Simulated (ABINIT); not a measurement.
A run of ABINIT 10.8.3 (patched build):

The input run.abi:

```
# Datasets: ground state, then fixed potential
ndtset 2

# Pseudopotentials
pp_dirpath "./"
pseudos "Zr.GGA_PBE-JTH.xml, O.GGA_PBE-JTH.xml"

# Structure
structure "poscar:POSCAR"
natom 3

# Plane-wave basis
ecut 29.0
pawecutdg 51.0

# Exchange and correlation
ixc -116133

# Bands and occupations
occopt 1

# Spin
nsppol 2
spinat
     0.0000000000     0.0000000000     0.5000000000
     0.0000000000     0.0000000000     0.0000000000
     0.0000000000     0.0000000000     0.0000000000
spinmagntarget 0.0

# SCF cycle
nstep 100
diemac 6.0

# Output
iomode 3
prtwf 0
prteig 0
prtebands 0
enunit 1
prtvol 2
prtden1 1

# Dataset 1
kptopt1 1
ngkpt1 6 6 6
nshiftk1 1
shiftk1 0.0 0.0 0.0
nband1 16
tolvrs1 1.0e-9

# Dataset 2: bands along G-X-W-K-G-L-U-W-L-K
iscf2 -2
getden2 1
nband2 20
nbdbuf2 2
tolwfr2 1.0e-12
kptopt2 -9
ndivsm2 8
prteig2 1
kptbounds2
     0.0000000000     0.0000000000     0.0000000000
     0.5000000000     0.0000000000     0.5000000000
     0.5000000000     0.2500000000     0.7500000000
     0.3750000000     0.3750000000     0.7500000000
     0.0000000000     0.0000000000     0.0000000000
     0.5000000000     0.5000000000     0.5000000000
     0.6250000000     0.2500000000     0.6250000000
     0.5000000000     0.2500000000     0.7500000000
     0.5000000000     0.5000000000     0.5000000000
     0.3750000000     0.3750000000     0.7500000000
```

POSCAR

```
ZrO2
1.0
    0.0000000000      2.5450727058      2.5450727058
    2.5450727058      0.0000000000      2.5450727058
    2.5450727058      2.5450727058      0.0000000000
Zr O
1 2
Direct
    0.0000000000      0.0000000000      0.0000000000  Zr
    0.7500000000      0.7500000000      0.7500000000  O
    0.2500000000      0.2500000000      0.2500000000  O
```

Potentials or basis: JTH PAW PBE v2.0.

The run is started by

```console
$ abinit run.abi > log 2>&1
```

Hardware: 1 thread of Intel(R) Xeon(R) 6975P-C (Granite Rapids) (shared host).

**Question.** How long does it take, and how much memory?

**Answer.** Wall time 2.3 min on 1 thread of Intel(R) Xeon(R) 6975P-C (Granite Rapids), with other jobs on the host, peak memory 0.28 GiB. Counts: scf iterations 12, k points 16, bands 16, plane waves 1669.
